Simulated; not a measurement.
# LiGaO2 (Pna2_1): the volume at zero pressure, part 2 of 4

Aim: the volume at which the pressure of LiGaO2 (Pna2_1) vanishes.

DFT r²SCAN, scalar-relativistic, plane waves, PAW. The steps go on from the part before.

## Step 3: Another level, run 2

The input, input.yaml:

```yaml
crystal:
  lattice:
    - [5.4602980115, 0.0, 0.0]
    - [0.0, 6.4374224043, 0.0]
    - [0.0, 0.0, 5.0857036606]
  atoms:
    - { symbol: Li, position: [0.4175162144, 0.1245069179, 0.500431408] }
    - { symbol: Li, position: [0.5824837856, 0.8754930821, 0.000431408] }
    - { symbol: Li, position: [0.0824837856, 0.6245069179, 0.000431408] }
    - { symbol: Li, position: [0.9175162144, 0.3754930821, 0.500431408] }
    - { symbol: Ga, position: [0.0815880883, 0.1260741126, 0.0044573226] }
    - { symbol: Ga, position: [0.9184119117, 0.8739258874, 0.5044573226] }
    - { symbol: Ga, position: [0.4184119117, 0.6260741126, 0.5044573226] }
    - { symbol: Ga, position: [0.5815880883, 0.3739258874, 0.0044573226] }
    - { symbol: O, position: [0.069566173, 0.1134232888, 0.3734160104] }
    - { symbol: O, position: [0.930433827, 0.8865767112, 0.8734160104] }
    - { symbol: O, position: [0.430433827, 0.6134232888, 0.8734160104] }
    - { symbol: O, position: [0.569566173, 0.3865767112, 0.3734160104] }
    - { symbol: O, position: [0.4080586254, 0.1373192114, 0.894895259] }
    - { symbol: O, position: [0.5919413746, 0.8626807886, 0.394895259] }
    - { symbol: O, position: [0.0919413746, 0.6373192114, 0.394895259] }
    - { symbol: O, position: [0.9080586254, 0.3626807886, 0.894895259] }
basis:
  ecutwfc: 500
  ecutrho_ratio: 4
kpoints:
  mp_grid: { grid: [4, 4, 4] }
hamiltonian:
  xc: r2scan
scf:
  occupations: { method: gaussian, width: 0.05 }
output:
  forces: true
  stress: true
  eigenvalues: true
relax:
  f_tol: 0.02
  max_steps: 40
  cell: { stress_tol: 0.2, fix: [volume] }
```

Launch:

```bash
> dft run input.yaml --threads 4 --pin off --max-ram 10240MiB --backend cpu --events-out ev --progress --plain --runs-dir out
```

What it wrote:

```text
Warning: RAYON_NUM_THREADS=4 ignored (pool sized by the plan → 4); use --threads N
Engine: dft, x86_64-unknown-linux-gnu
Pseudopotentials: kind: paw
Pseudopotential: Li, paw, valence charge 3, recommended cutoff 500 eV (meta_gga), Li.paw
Pseudopotential: Ga, paw, valence charge 13, recommended cutoff 500 eV (meta_gga), Ga.paw
Pseudopotential: O, paw, valence charge 6, recommended cutoff 500 eV (meta_gga), O.paw
Functional definition: r2SCAN
  parameter k0 = 0.174
  parameter k1 = 0.065
  parameter a1 = 4.9479
  exchange = r2scan_x(k0 = k0, k1 = k1, a1 = a1)
  correlation = r2scan_c
Crystal: 16 atoms, lattice volume = 178.764 Å³
Basis set: ecut = 500 eV, 4499 PW (Γ), exchange–correlation on 160×192×160 points (64 copies of the dense FFT grid, shifted against one another)
Bands: 72, of which v1, the nominal top of the filled ones, is band 56 counted from 1 (55 counted from 0)
Symmetry: 4 space group operations
Space group: Pna21 (ITA 33), of the structure as read, at distance tolerance 5.6e-5 Å
k-points: 27 of 64 (time reversal used)
Non-local potential: Li, projectors of the file, l = 0: 3, l = 1: 2, l = 2: 1
Non-local potential: Ga, projectors of the file, l = 0: 2, l = 1: 2, l = 2: 3, l = 3: 1
Non-local potential: O, projectors of the file, l = 0: 2, l = 1: 2, l = 2: 1
PAW form: soft (Blöchl's): semilocal exchange-correlation on the pseudo side does not see the compensation charge
PAW frozen core: Ga, regenerated for the run's functional (the file was generated under x = pbe(κ = 0.804, μ = 0.2195149727645171), c = pbe(β = 0.06672455060314922))
PAW frozen core: O, regenerated for the run's functional (the file was generated under x = pbe(κ = 0.804, μ = 0.2195149727645171), c = pbe(β = 0.06672455060314922))
PAW one-centre angular grid: Li, 302 points (default); XC on 327 of its mesh's 2665 points in the sphere
PAW one-centre angular grid: Ga, 590 points (default); XC on 160 Gauss nodes
PAW one-centre angular grid: O, 302 points (default); XC on 160 Gauss nodes
Initial density: superposition of atomic densities (neutral atoms: chi_scale 0, normalization atom), corrected by the library's trained network
Initial wavefunctions: pseudopotential atomic-orbital guess
Functional: x = r2scan, c = r2scan; τ floored in thin density (d = 2e-4 eV/Å³)
SCF iter   1: F=—  HF=-20544.566048 eV  |F-HF|=—  |Δ(HF+E_count)|=         —  Δρ=1.07e-2  dr2=9.74e-2  dr2_τ=4.72e-1  ethr=1.77e-3  ⟨swp⟩=5.6  Hψ=7922  notcnv=0  defer=89
preconditioner: auto → Resta (q_TF=auto, 2.524 Å⁻¹)  ε∞=3.4  [insulator: Δε(μ)=3.808 eV  Ē_g=18.137 eV  σ=0.050 eV  W_gap=1.00  n_scr=44 (ndim 8)  ℏωp=28.3 eV  f_vac=0.048  D(μ)=0.00/eV (n_scr^D=0)  ε∞_Penn≈3.4]
SCF iter   2: F=—  HF=-20544.825626 eV  |F-HF|=—  |Δ(HF+E_count)|=   2.60e-1  Δρ=5.04e-3  dr2=2.48e-2  dr2_τ=1.27e-3  ethr=8.70e-5  ⟨swp⟩=2.8  Hψ=3883  notcnv=0  defer=257
SCF iter   3: F=—  HF=-20544.826004 eV  |F-HF|=—  |Δ(HF+E_count)|=   3.78e-4  Δρ=2.68e-3  dr2=4.59e-3  dr2_τ=4.08e-4  ethr=2.21e-5  ⟨swp⟩=2.3  Hψ=2914  notcnv=0  defer=257
SCF iter   4: F=—  HF=-20544.825638 eV  |F-HF|=—  |Δ(HF+E_count)|=   3.66e-4  Δρ=3.81e-4  dr2=2.74e-4  dr2_τ=8.17e-5  ethr=4.10e-6  ⟨swp⟩=3.0  Hψ=3657  notcnv=0  defer=257
SCF iter   5: F=—  HF=-20544.825653 eV  |F-HF|=—  |Δ(HF+E_count)|=   1.47e-5  Δρ=1.48e-4  dr2=1.68e-5  dr2_τ=2.89e-6  ethr=2.44e-7  ⟨swp⟩=2.0  Hψ=3025  notcnv=0  defer=257
SCF iter   6: F=—  HF=-20544.825665 eV  |F-HF|=—  |Δ(HF+E_count)|=   1.18e-5  Δρ=3.91e-5  dr2=3.13e-6  dr2_τ=1.58e-7  ethr=1.50e-8  ⟨swp⟩=3.0  Hψ=3199  notcnv=0  defer=257
SCF iter   7: F=—  HF=-20544.825664 eV  |F-HF|=—  |Δ(HF+E_count)|=   2.52e-7  Δρ=8.20e-6  dr2=1.11e-7  dr2_τ=1.18e-8  ethr=2.80e-9  ⟨swp⟩=2.0  Hψ=2691  notcnv=0  defer=257
SCF iter   8: F=-20544.825664 eV  HF=-20544.825664 eV  |F-HF|=2.37e-8  |Δ(HF+E_count)|=   5.48e-9  Δρ=4.94e-6  dr2=3.58e-8  dr2_τ=4.91e-9  ethr=8.93e-11  ⟨swp⟩=10.9  Hψ=8350  notcnv=0
SCF 1 converged in 8 iterations: F = -20544.825664 eV  dr2 = 3.58e-8
relax step   1: F+E_penalty+E_count = -20544.82566424 eV  Δ(F+E_penalty+E_count) = +0.000e0 eV  max|allowed force component| = 2.670e-1 eV/Å  Δτ_max = 0.0000 Å  P = -5.379 GPa  Ω = 178.764 Å³  fix = [volume]  reactions: volume -5.379 GPa  (8 SCF iters, dr2 threshold 1.00e-7 eV, accepted)
Initial density: handed on by an earlier stage of this run
Initial wavefunctions: those handed on with the density
iter 1 solved again at ethr=3.44e-6 eV; its pass at ethr=3.10e-3 eV (dr2=3.85e-3 eV) is discarded
SCF iter   1: F=—  HF=-20544.851959 eV  |F-HF|=—  |Δ(HF+E_count)|=         —  Δρ=2.09e-3  dr2=3.92e-3  dr2_τ=5.26e-2  ethr=3.44e-6  ⟨swp⟩=2.1  Hψ=6890  notcnv=0
preconditioner: auto → Resta (q_TF=auto, 2.524 Å⁻¹)  ε∞=3.5  [insulator: Δε(μ)=3.815 eV  Ē_g=18.022 eV  σ=0.050 eV  W_gap=1.00  n_scr=44 (ndim 8)  ℏωp=28.3 eV  f_vac=0.054  D(μ)=0.00/eV (n_scr^D=0)  ε∞_Penn≈3.5]
SCF iter   2: F=—  HF=-20544.853032 eV  |F-HF|=—  |Δ(HF+E_count)|=   1.07e-3  Δρ=8.80e-4  dr2=8.11e-4  dr2_τ=6.39e-5  ethr=3.44e-6  ⟨swp⟩=2.0  Hψ=3780  notcnv=0
SCF iter   3: F=—  HF=-20544.852931 eV  |F-HF|=—  |Δ(HF+E_count)|=   1.02e-4  Δρ=2.59e-4  dr2=1.02e-4  dr2_τ=1.11e-5  ethr=7.24e-7  ⟨swp⟩=2.9  Hψ=3470  notcnv=0
SCF iter   4: F=—  HF=-20544.852942 eV  |F-HF|=—  |Δ(HF+E_count)|=   1.12e-5  Δρ=6.84e-5  dr2=6.75e-6  dr2_τ=3.07e-7  ethr=9.11e-8  ⟨swp⟩=3.0  Hψ=3348  notcnv=0
SCF iter   5: F=—  HF=-20544.852943 eV  |F-HF|=—  |Δ(HF+E_count)|=   1.05e-6  Δρ=3.53e-5  dr2=1.80e-6  dr2_τ=1.99e-7  ethr=1.43e-9  ⟨swp⟩=7.5  Hψ=8941  notcnv=0
SCF iter   6: F=-20544.852942 eV  HF=-20544.852942 eV  |F-HF|=1.78e-9  |Δ(HF+E_count)|=   8.89e-7  Δρ=1.06e-5  dr2=1.32e-7  dr2_τ=1.83e-8  ethr=1.43e-9  ⟨swp⟩=5.0  Hψ=7280  notcnv=0
SCF 2 converged in 6 iterations: F = -20544.852942 eV  dr2 = 1.32e-7
relax step   2: F+E_penalty+E_count = -20544.85294204 eV  Δ(F+E_penalty+E_count) = -2.728e-2 eV  max|allowed force component| = 1.466e-1 eV/Å  Δτ_max = 0.0136 Å  P = -4.586 GPa  Ω = 178.764 Å³  energy of the carried Pulay correction = +4.438e-16 eV  fix = [volume]  reactions: volume -4.586 GPa  (6 SCF iters, dr2 threshold 1.60e-6 eV, accepted)
iter 1 solved again at ethr=5.24e-6 eV; its pass at ethr=3.10e-3 eV (dr2=5.87e-3 eV) is discarded
SCF iter   1: F=—  HF=-20544.862847 eV  |F-HF|=—  |Δ(HF+E_count)|=         —  Δρ=2.52e-3  dr2=5.98e-3  dr2_τ=7.94e-2  ethr=5.24e-6  ⟨swp⟩=2.4  Hψ=6936  notcnv=0
preconditioner: auto → Resta (q_TF=auto, 2.524 Å⁻¹)  ε∞=3.5  [insulator: Δε(μ)=3.873 eV  Ē_g=18.061 eV  σ=0.050 eV  W_gap=1.00  n_scr=44 (ndim 8)  ℏωp=28.3 eV  f_vac=0.056  D(μ)=0.00/eV (n_scr^D=0)  ε∞_Penn≈3.5]
SCF iter   2: F=—  HF=-20544.865051 eV  |F-HF|=—  |Δ(HF+E_count)|=   2.20e-3  Δρ=1.04e-3  dr2=1.23e-3  dr2_τ=9.62e-5  ethr=5.24e-6  ⟨swp⟩=2.0  Hψ=3780  notcnv=0
SCF iter   3: F=—  HF=-20544.864883 eV  |F-HF|=—  |Δ(HF+E_count)|=   1.68e-4  Δρ=3.15e-4  dr2=1.61e-4  dr2_τ=1.64e-5  ethr=1.10e-6  ⟨swp⟩=2.9  Hψ=3451  notcnv=0
SCF iter   4: F=—  HF=-20544.864894 eV  |F-HF|=—  |Δ(HF+E_count)|=   1.17e-5  Δρ=8.14e-5  dr2=9.63e-6  dr2_τ=3.35e-7  ethr=1.44e-7  ⟨swp⟩=3.0  Hψ=3348  notcnv=0
SCF iter   5: F=—  HF=-20544.864896 eV  |F-HF|=—  |Δ(HF+E_count)|=   1.78e-6  Δρ=3.43e-5  dr2=1.62e-6  dr2_τ=1.17e-7  ethr=1.20e-9  ⟨swp⟩=7.6  Hψ=9103  notcnv=0
SCF iter   6: F=-20544.864895 eV  HF=-20544.864895 eV  |F-HF|=1.51e-8  |Δ(HF+E_count)|=   1.43e-6  Δρ=1.32e-5  dr2=1.95e-7  dr2_τ=2.59e-8  ethr=1.20e-9  ⟨swp⟩=5.0  Hψ=7479  notcnv=0
SCF 3 converged in 6 iterations: F = -20544.864895 eV  dr2 = 1.95e-7
relax step   3: F+E_penalty+E_count = -20544.86489483 eV  Δ(F+E_penalty+E_count) = -1.195e-2 eV  max|allowed force component| = 5.329e-3 eV/Å  Δτ_max = 0.0161 Å  P = -3.562 GPa  Ω = 178.764 Å³  energy of the carried Pulay correction = -7.926e-17 eV  fix = [volume]  reactions: volume -3.562 GPa  (6 SCF iters, dr2 threshold 1.34e-6 eV, accepted)
Initial wavefunctions: pseudopotential atomic-orbital guess (no wavefunctions were taken with the density)
iter 1 solved again at ethr=1.33e-9 eV; its pass at ethr=3.10e-3 eV (dr2=1.49e-6 eV) is discarded
SCF iter   1: F=—  HF=-20544.864882 eV  |F-HF|=—  |Δ(HF+E_count)|=         —  Δρ=3.01e-5  dr2=2.23e-7  dr2_τ=5.17e-8  ethr=1.33e-9  ⟨swp⟩=3.4  Hψ=14023  notcnv=0
preconditioner: auto → Resta (q_TF=auto, 2.524 Å⁻¹)  ε∞=3.5  [insulator: Δε(μ)=3.862 eV  Ē_g=18.054 eV  σ=0.050 eV  W_gap=1.00  n_scr=44 (ndim 8)  ℏωp=28.3 eV  f_vac=0.057  D(μ)=0.00/eV (n_scr^D=0)  ε∞_Penn≈3.5]
SCF iter   2: F=—  HF=-20544.864890 eV  |F-HF|=—  |Δ(HF+E_count)|=   8.32e-6  Δρ=1.50e-5  dr2=4.62e-8  dr2_τ=1.72e-7  ethr=1.99e-10  ⟨swp⟩=2.0  Hψ=3018  notcnv=0
SCF iter   3: F=—  HF=-20544.864892 eV  |F-HF|=—  |Δ(HF+E_count)|=   1.74e-6  Δρ=5.66e-6  dr2=1.29e-8  dr2_τ=2.10e-8  ethr=4.13e-11  ⟨swp⟩=3.0  Hψ=3948  notcnv=0
SCF iter   4: F=-20544.864892 eV  HF=-20544.864892 eV  |F-HF|=5.47e-9  |Δ(HF+E_count)|=   2.40e-7  Δρ=9.26e-7  dr2=5.52e-10  dr2_τ=5.02e-10  ethr=2.29e-12  ⟨swp⟩=3.3  Hψ=7240  notcnv=0
SCF 4 converged in 4 iterations: F = -20544.864892 eV  dr2 = 5.52e-10
relax step   4: F+E_penalty+E_count = -20544.86489202 eV  Δ(F+E_penalty+E_count) = +2.810e-6 eV  max|allowed force component| = 5.429e-3 eV/Å  Δτ_max = 0.0000 Å  P = -3.560 GPa  Ω = 178.764 Å³  fix = [volume]  reactions: volume -3.560 GPa  stress off target by 3.89e-2 GPa on what of the cell is left free  SCF on the basis re-selected at this cell (its energy is not comparable with the rows above)  (4 SCF iters)
basis re-selected at this cell: Δ(F+E_penalty+E_count) = +2.810e-6 eV, ΔP = +0.003 GPa vs the last step (what re-selecting the basis moved, of the pressure what is left beyond the Pulay correction that the steps carried, after the strain that the cell walked since its last selection, with what the two solves' SCF thresholds leave and, on support functions, any second-order correction that the steps lacked; it is no measure of the basis error at this ecutwfc). This SCF's stress stands 3.89e-2 GPa from its target on what of the cell is left free (relax.cell.stress_tol is 2.00e-1 GPa) and its largest allowed force component is 5.43e-3 eV/Å (relax.f_tol is 2.00e-2 eV/Å): within both
SCF converged after 4 iterations
Free energy (F): -20544.864892 eV
Harris-Foulkes:  -20544.864892 eV  (|F-HF|=5.47e-9)
Internal energy: -20544.864892 eV  (E = F + TS)
E sigma→0 (E₀):  -20544.864892 eV
Fermi energy:    5.889673 eV
--- Per-component energies (eV) ---
  E_band       = -767.052952
  E_kinetic    = 1961.806283
  E_local      = -12051.442075  (includes V_loc(G=0)·N_el)
  E_nonlocal   = 1986.031851
  E_hartree    = 5261.001297
  E_xc         = -875.515487
  E_vxc        = -1140.977063  (∫ρ·V_xc dr)
  E_paw        = -9416.272857  (= ΣΔE_a)
  E_vpaw       = -2115.894035  (= ΣTr[D̂ρ^β])
  E_aug_tail   = 0.008086  (compensation charges beyond the density's cutoff)
  E_vtau       = 71.412582  (kinetic-family band-sum trace: ∫τ·v_τ [+ j·A + Jᵃ·Aᵃ] dr)
  E_ewald      = -7407.614184
  E_core_change = -2.867807  (= ΣΔE_core)
  E_smearing   = -0.000000  (= −TS)
  E_closure    = 0.000000  (closes the sum)
  Σ components = -20544.864892   (vs F -20544.864892, Δ=0.00e0)
--- Forces (eV/Å), atoms counted from 1 ---
  atom   1  Li    -0.00332724     0.00424188    -0.00221708
  atom   2  Li     0.00332724    -0.00424188    -0.00221708
  atom   3  Li     0.00332724     0.00424188    -0.00221708
  atom   4  Li    -0.00332724    -0.00424188    -0.00221708
  atom   5  Ga    -0.00020779     0.00360858    -0.00216954
  atom   6  Ga     0.00020779    -0.00360858    -0.00216954
  atom   7  Ga     0.00020779     0.00360858    -0.00216954
  atom   8  Ga    -0.00020779    -0.00360858    -0.00216954
  atom   9  O     -0.00138066     0.00386796     0.00549435
  atom  10  O      0.00138066    -0.00386796     0.00549435
  atom  11  O      0.00138066     0.00386796     0.00549435
  atom  12  O     -0.00138066    -0.00386796     0.00549435
  atom  13  O      0.00204218     0.00284378    -0.00084514
  atom  14  O     -0.00204218    -0.00284378    -0.00084514
  atom  15  O     -0.00204218     0.00284378    -0.00084514
  atom  16  O      0.00204218    -0.00284378    -0.00084514
  max |Σ_I F_I| component: 1.05e-3 eV/Å
--- Stress (GPa, compression-positive) ---
       -3.598619       0.000000      -0.000000
        0.000000      -3.553372      -0.000000
       -0.000000      -0.000000      -3.527131
  P = ⅓ Tr σ = -3.5597 GPa (-35.597 kbar)
--- Band table (eV; the first three rows and the last of 27) ---
  k-point 0: bands = ["-39.3464", "-39.3405", "-39.3400", "-39.3344", "-14.2542", "-13.7559", "-13.7352", "-13.5108", "-13.4989", "-13.4409", "-13.4373", "-13.4144", "-8.5538", "-8.5484", "-8.5455", "-8.5422", "-8.5278", "-8.3926", "-8.3824", "-8.3818", "-8.3154", "-8.3147", "-8.2993", "-8.2611", "-8.2590", "-8.2296", "-8.1907", "-7.8495", "-7.8267", "-7.8036", "-7.7796", "-7.7734", "-1.6737", "-1.1279", "-0.5058", "0.4377", "0.5488", "0.6269", "0.8908", "1.1931", "1.4831", "1.8590", "1.9670", "2.5846", "2.6836", "2.7739", "2.9087", "2.9361", "2.9904", "3.0401", "3.4513", "3.4747", "3.4926", "3.8597", "3.8870", "3.9587", "7.8206", "11.2268", "11.6479", "12.7111", "12.9780", "13.1952", "13.6136", "13.6324", "13.7435", "14.3327", "14.8244", "15.7569", "15.9701", "16.0740", "16.3006", "17.1528"]
  k-point 1: bands = ["-39.3454", "-39.3409", "-39.3396", "-39.3352", "-14.1674", "-13.7847", "-13.6969", "-13.5126", "-13.5014", "-13.4612", "-13.4542", "-13.4452", "-8.5487", "-8.5487", "-8.5487", "-8.5412", "-8.5132", "-8.3805", "-8.3733", "-8.3707", "-8.3245", "-8.3083", "-8.2977", "-8.2732", "-8.2686", "-8.2493", "-8.2128", "-7.8950", "-7.8620", "-7.8361", "-7.8090", "-7.8031", "-1.7173", "-0.9298", "-0.7821", "0.3389", "0.7508", "0.8608", "0.8665", "1.6204", "1.6743", "1.7914", "2.1007", "2.3145", "2.5136", "2.8267", "2.9387", "3.0347", "3.1509", "3.2731", "3.3445", "3.4059", "3.5107", "3.5741", "3.7781", "3.8186", "8.5843", "10.9035", "11.4476", "12.4821", "12.7804", "13.0519", "13.3974", "13.4212", "14.0438", "14.4563", "14.7311", "15.7187", "15.7204", "15.8012", "16.0109", "16.3343"]
  k-point 2: bands = ["-39.3432", "-39.3432", "-39.3374", "-39.3374", "-13.9631", "-13.9631", "-13.5668", "-13.5668", "-13.4931", "-13.4931", "-13.4768", "-13.4768", "-8.5483", "-8.5483", "-8.5456", "-8.5456", "-8.4281", "-8.4281", "-8.3561", "-8.3561", "-8.3330", "-8.3330", "-8.3100", "-8.3100", "-8.2820", "-8.2820", "-8.0915", "-8.0915", "-7.8566", "-7.8566", "-7.8229", "-7.8229", "-1.5009", "-1.5009", "-0.1856", "-0.1856", "1.1211", "1.1211", "1.3180", "1.3180", "2.0093", "2.0093", "2.1070", "2.1070", "2.5297", "2.5297", "2.8854", "2.8854", "3.2546", "3.2546", "3.4064", "3.4064", "3.6219", "3.6219", "3.6568", "3.6568", "9.9516", "9.9516", "11.8013", "11.8013", "12.8185", "12.8185", "12.9383", "12.9383", "14.4101", "14.4101", "15.0440", "15.0440", "15.5522", "15.5522", "16.1517", "16.1517"]
  k-point 26: bands = ["-39.3403", "-39.3403", "-39.3403", "-39.3403", "-13.7520", "-13.7520", "-13.7437", "-13.7437", "-13.5080", "-13.5080", "-13.4968", "-13.4968", "-8.5533", "-8.5533", "-8.5034", "-8.5034", "-8.3840", "-8.3840", "-8.3726", "-8.3726", "-8.3141", "-8.3141", "-8.2943", "-8.2943", "-8.2400", "-8.2400", "-8.2277", "-8.2277", "-7.9091", "-7.9091", "-7.8748", "-7.8748", "-0.9274", "-0.9274", "-0.6275", "-0.6275", "1.2934", "1.2934", "1.6110", "1.6110", "2.0928", "2.0928", "2.3542", "2.3542", "2.5196", "2.5196", "2.5996", "2.5996", "2.9345", "2.9345", "3.2483", "3.2483", "3.5177", "3.5177", "3.5246", "3.5246", "11.2398", "11.2398", "11.3683", "11.3683", "12.2772", "12.2772", "12.3731", "12.3731", "14.4388", "14.4388", "14.7295", "14.7295", "16.4072", "16.4072", "16.4738", "16.4738"]
--- Relaxed structure (3 steps of the walk, 3 accepted, 1 SCFs on fresh bases) ---
  F+E_penalty+E_count = -20544.86489202 eV   max|allowed force component| = 5.429e-3 eV/Å   (the final SCF, on the basis selected at the relaxed cell)
  cell:  # Å, volume = 178.7637 Å³
    - [5.454576871049726, -5.375980225386692e-19, 5.375980225386621e-19]
    - [-6.338015887611056e-19, 6.448845074552964, 1.2654952988446545e-32]
    - [5.007170351138252e-19, 9.997688002433e-33, 5.082020279118242]
  atoms:
    - { symbol: Li, position: [0.4175064424012456, 0.12446804455176244, 0.5001022899412916] }
    - { symbol: Li, position: [0.5824935575987545, 0.8755319554482375, 0.00010228994129159996] }
    - { symbol: Li, position: [0.08249355759875443, 0.6244680445517625, 0.0001022899412915999] }
    - { symbol: Li, position: [0.9175064424012455, 0.37553195544823753, 0.5001022899412916] }
    - { symbol: Ga, position: [0.08019873317273504, 0.12616012713642674, 0.00465414987654355] }
    - { symbol: Ga, position: [0.9198012668272652, 0.8738398728635731, 0.5046541498765434] }
    - { symbol: Ga, position: [0.41980126682726504, 0.6261601271364267, 0.5046541498765434] }
    - { symbol: Ga, position: [0.5801987331727351, 0.3738398728635733, 0.00465414987654355] }
    - { symbol: O, position: [0.06736928707469254, 0.11076797866080937, 0.37058922698586316] }
    - { symbol: O, position: [0.9326307129253076, 0.8892320213391905, 0.8705892269858633] }
    - { symbol: O, position: [0.4326307129253075, 0.6107679786608093, 0.8705892269858633] }
    - { symbol: O, position: [0.5673692870746926, 0.3892320213391906, 0.37058922698586316] }
    - { symbol: O, position: [0.40505123958662675, 0.14035231841141632, 0.8978543331963016] }
    - { symbol: O, position: [0.5949487604133733, 0.8596476815885836, 0.3978543331963016] }
    - { symbol: O, position: [0.09494876041337334, 0.6403523184114163, 0.3978543331963016] }
    - { symbol: O, position: [0.9050512395866267, 0.35964768158858357, 0.8978543331963016] }
```

Run time: 2 min. Hardware: 4 threads of Intel Xeon at 2.50GHz (Skylake/Cascade Lake), shared host; peak memory 1.1 GiB.

The steps of the relaxation:

```csv
step,energy from step 1 (meV/atom),largest force component (eV/Å),pressure (GPa),volume (Å³/atom)
1,0.0,0.267,-5.38,11.173
2,-1.7,0.147,-4.59,11.173
3,-2.5,0.005,-3.56,11.173
4,-2.5,0.005,-3.56,11.173
```

Step 1 is the start. Step 4 repeats the geometry before it on a plane-wave basis chosen anew for the final cell, which leaves the energy as it was.

Result: volume 11.173 Å³/atom, pressure -3.56 GPa, gap on the mesh 3.86 eV.

(Part 2 of 4 ends here.)
